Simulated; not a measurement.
Ta₂H: checking dH/dP = V

The calculation used an electronic-structure code, DFT PBEsol, scalar-relativistic, plane waves, PAW. (420 eV cutoff, 12×12×12 k-mesh, Gaussian smearing of 0.10 eV, no spin polarisation)

Reference structure (relaxed):

```yaml
crystal:
  lattice:
    - [3.34679, 0.00000, 0.00000]
    - [0.00000, 3.34679, 0.00000]
    - [0.00000, 0.00000, 3.39297]
  atoms:
    - { symbol: Ta, position: [0.50000, 0.00000, 0.73999] }
    - { symbol: Ta, position: [0.00000, 0.50000, 0.26001] }
    - { symbol: H, position: [0.00000, 0.00000, 0.00000] }
```

Cell and atoms were relaxed at each target pressure within the start's symmetry (P-4m2), at zero temperature; other phases can be more stable under pressure. H = E + PV with P the target; E is the free energy at the smearing used, whose derivative the pressure is, per atom and counted from zero pressure. The mesh named is that at zero pressure; some other pressures ran on another.

Spin–orbit coupling is left out, which can shift energies with elements as heavy as these.

```csv
P (GPa),V (Å³/atom),E − E0 (meV),H − H0 (meV)
0,12.668,0.0,0.0
2,12.552,0.7,157.4
5,12.388,4.3,390.9
10,12.133,16.1,773.4
20,11.688,57.3,1516.3
40,10.986,184.5,2927.3
```

Q: Thermodynamics gives dH/dP = V along a relaxed path. Integrate V over P by the trapezoid rule and compare with the computed enthalpies.

A: With 1 eV/Å³ = 160.22 GPa, each step adds the mean volume times ΔP / 160.22:
```tsv
P (GPa)	∫V dP (meV)	H − H0 (meV)	difference (meV)
2	157.4	157.4	0.0
5	390.9	390.9	0.0
10	773.5	773.4	0.1
20	1516.9	1516.3	0.6
40	2932.1	2927.3	4.8
```

V(P) curves upward, so the trapezoid rule runs high; integrating a smooth curve through the same points puts that excess at about 2.7 meV at 40 GPa, against the 4.8 meV found. What is left comes from the shape of V(P) between points this far apart, and from the mesh, the smearing and the stress tolerance.

Q: At 40 GPa, how much of the enthalpy change is stored energy and how much is the PV term?

A: E rises by 185 meV/atom and PV is 40 × 10.986 / 160.22 = 2743 meV/atom, so PV makes 94 % of ΔH. So between rival structures at high pressure a small difference in volume can outweigh the difference in energy: 1 % of this volume is worth 27.4 meV/atom at this pressure.

Q: What bulk modulus do the lowest pressures give, and how is the compression shared among the axes?

A: From the pressures that the runs reached, -2.01 GPa (12.790 Å³) and 2.01 GPa (12.552 Å³), B = −ΔP/Δln V = 4.02 / 0.0188 = 213 GPa, a mean over that range. The linear compressibilities −Δln(length)/ΔP are 1.31 along a, 1.31 along b, 2.07 along c (in TPa⁻¹). With fixed angles they add up to 1/B: 4.68 against 4.68. Softest: c, at 44 % of the volume change per axis.

Cost: 7 of the runs behind this (inputs of 3 atoms) took 29 to 70 s of wall time each (median 45 s), on one thread (processor not recorded). For example: PBEsol cell relaxation, 70 s. The program was a development build.
